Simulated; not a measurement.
GaSb under changes of volume

One of the cells (28.625 Å³/atom); the others are scaled copies at fixed shape and fractional positions:

```xyz
2
Lattice="0.0000 3.0590 3.0590 3.0590 0.0000 3.0590 3.0590 3.0590 0.0000" Properties=species:S:1:pos:R:3 pbc="T T T"
Sb    4.5885    4.5885    4.5885
Ga    0.0000    0.0000    0.0000
```

| Quantity | Value |
| --- | --- |
| Program | unnamed code |
| Functional | r2SCAN |
| Potentials or basis | all-electron LAPW, scalar-relativistic |
| Cutoff | 278 eV (chosen from the basis error) |
| Basis error allowed | 0.001 eV/atom |
| k mesh | 8 × 8 × 8 |
| Occupations | fermi-dirac, width 0.05 eV |
| Spin | no spin polarisation |

```tsv
volume (Å³/atom)	energy over the lowest point (meV/atom)	pressure (GPa)	gap on the mesh (eV)
26.907	?	?	?
27.480	11.14	2.9	0.79
28.052	3.35	1.5	0.63
28.625	0.00	0.4	0.48
29.197	0.62	-0.7	0.33
29.770	4.76	-1.6	0.18
30.342	11.99	-2.4	none
```

Task: What does the run at 26.907 Å³/atom give?

Result: Energy over the lowest point 23.91 meV/atom; pressure 4.3 GPa; gap on the mesh 0.85 eV.

Worked out: A Birch-Murnaghan fit of order 3 (a polynomial in V^(-2/3)) to the other rows has its minimum at 28.81 Å³/atom with B0 = V·E''(V) = 54 GPa and B' = 5.0. It gives 23.99 meV/atom at 26.907 Å³/atom, against the run's 23.91, and -dE/dV = 4.4 GPa, against 4.3.

Energies are extrapolated to zero smearing.

Caveats: spin-orbit coupling is left out, which moves the levels of the heavy elements (some runs).

A mesh can miss the band edges.

A gap of «none» marks a metal or a gap under the smearing width.

Cost: 7 timed runs behind this (r2SCAN single point; inputs of 2 atoms) took 22 to 25 s of wall time each (median 24 s), on one thread of Arm Neoverse V1. Launch command: `dft run input.yaml --threads 1 --pin off --max-ram 3072MiB --backend cpu --events-out ev --progress --plain --runs-dir out`. The hosts were shared with other jobs. The program was a development build.
